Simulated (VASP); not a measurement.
Write the native input for VASP 6.6.1 that does the following.

```yaml
Task: single point
Functional: PBE
Potentials_or_basis: VASP PAW PBE potentials, release 64 (La, Co, P)
Cutoff: 520 eV
k_mesh: 10 × 10 × 10
Occupations: fermi-dirac, width 0.05 eV
Spin: collinear spin, ferromagnetic start
Starting_moments: "[0.0, 2.0, 2.0, 0.0, 0.0] μB"
Further_INCAR_settings: ALGO = Normal; EDIFF = 1e-07; NBANDS = 32
```

The structure of LaCo2P2 lies in POSCAR:

```
LaCo2P2
1.0
   -1.9001893235      1.9001893235      5.5070500327
    1.9001893235     -1.9001893235      5.5070500327
    1.9001893235      1.9001893235     -5.5070500327
La Co P
1 2 2
Direct
    0.0000000000      0.0000000000      0.0000000000
    0.2500000000      0.7500000000      0.5000000000
    0.7500000000      0.2500000000      0.5000000000
    0.6496509100      0.6496509100      0.0000000000
    0.3503490900      0.3503490900      0.0000000000
```

The cell is a database's computed one.

One way to write it, as run:

INCAR

```
SYSTEM = LaCo2P2
PREC = Accurate ; ENCUT = 520
EDIFF = 1E-7 ; ISMEAR = -1
SIGMA = 0.05 ; LREAL = .FALSE.
LASPH = .TRUE. ; NELM = 120
ALGO = Normal ; ISIF = 2
LWAVE = .FALSE. ; LCHARG = .FALSE.
ISPIN = 2 ; MAGMOM = 0 2 2 0 0
LORBIT = 11 ; LMAXMIX = 6
GGA = PE ; NBANDS = 32
```

KPOINTS

```
regular mesh
0
G
  10 10 10
  0 0 0
```

Potentials or basis: VASP PAW PBE potentials, release 64 (La, Co, P).

Run with:

```sh
$ cat potpaw_PBE.64/La/POTCAR potpaw_PBE.64/Co/POTCAR potpaw_PBE.64/P/POTCAR > POTCAR
$ mpirun -np 1 vasp_std > vasp.out
```

Results of the run:

- Pressure: 1.8 GPa
- Largest force: 0.526 eV/Å
- Band gap on the k mesh: none (metal or under the smearing width)
- Net moment: 1.07 μB per cell
- Site moments: La +0.01; Co +0.52; P +0.01 μB
- Valence electrons inside the program's atomic spheres: La 8.56; Co 8.57; P 2.50

Wall time 11 min on 1 thread of Intel(R) Xeon(R) Platinum 8559C (Emerald Rapids) (shared host), peak memory 0.71 GiB.
